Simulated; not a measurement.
LuAu in the CsCl-type structure: a workflow

**What was measured.** A cell as deposited of cubic LuAu (space group Pm-3m), temperature not stated, from the Crystallography Open Database (1971, doi:10.1016/0022-5088(71)90125-1), has a = 3.495 Å and 21.36 Å³/atom.

Level of theory: DFT, PBE, scalar-relativistic, no spin polarisation; plane waves to 420 eV with PAW datasets, 10×10×10 k-mesh, Gaussian smearing of 0.05 eV. The datasets are the program's generated set soft_2.

The start was a prototype's sites filled with these elements; the Crystallography Open Database holds the compound in this structure.

The first cell, 1 % over the database's volume:

```
CELL_PARAMETERS angstrom
3.50711 0.00000 0.00000
0.00000 3.50711 0.00000
0.00000 0.00000 3.50711
ATOMIC_POSITIONS crystal
Lu 0.00000 0.00000 0.00000
Au 0.50000 0.50000 0.50000
```

The runs in order:

```tsv
run	level	k-mesh	kind	V (Å³/atom)	P (GPa)	E − E(final) (meV/atom)	gap on the mesh (eV)
1	PBE	10×10×10	fixed cell	21.57	2.4	3.7	metal
2	PBE	10×10×10	fixed cell	21.91	0.8	0.4	metal
3	PBE	10×10×10	fixed cell	22.09	0.0	0.0	metal
```

The cell is relaxed to zero pressure at this level.

The final structure (symmetry read at 0.01 Å). It takes space group Pm-3m (No. 221, cubic). Conventional cell: a = 3.535 Å, b = 3.535 Å, c = 3.535 Å, α = 90.00°, β = 90.00°, γ = 90.00°. Lu (site symmetry m-3m) has 8 Au at 3.06 Å as nearest neighbours. Au (site symmetry m-3m) is surrounded by 8 Lu at 3.06 Å. (Neighbours are counted to 15 % beyond the shortest distance.)

| atom | site | symmetry | x | y | z |
| --- | --- | --- | --- | --- | --- |
| Lu | 1a | m-3m | 0.0000 | 0.0000 | 0.0000 |
| Au | 1b | m-3m | 0.5000 | 0.5000 | 0.5000 |

- At the final geometry the gap, band path included, is zero (metallic).
- The equation of state gives B0 = 94 GPa and B0′ = 4.9.
- Against the elements' standard states, run alike and uncorrected, the formation energy is -0.86 eV/atom.

**Comparison.** The computed cell (3.535 Å, 22.09 Å³/atom) differs from the database's by +3.4 % in volume, about +1.1 % in length. PBE usually overestimates volumes by a few per cent. Spin–orbit coupling, left out, also moves the volume of such heavy elements' compounds.

Spin–orbit coupling, which matters for such heavy elements, is left out.

Run times: 11 of the runs behind this (PBE single point; inputs of 2 atoms) needed 2.1 to 13 s of wall time each (median 2.4 s), on 2 threads of Arm Neoverse V1. Launch command: `dft run input.yaml --threads 2 --pin off --max-ram 2662MiB --backend cpu --events-out ev --progress --plain --runs-dir out`. The hosts were shared with other jobs. The program was a development build.
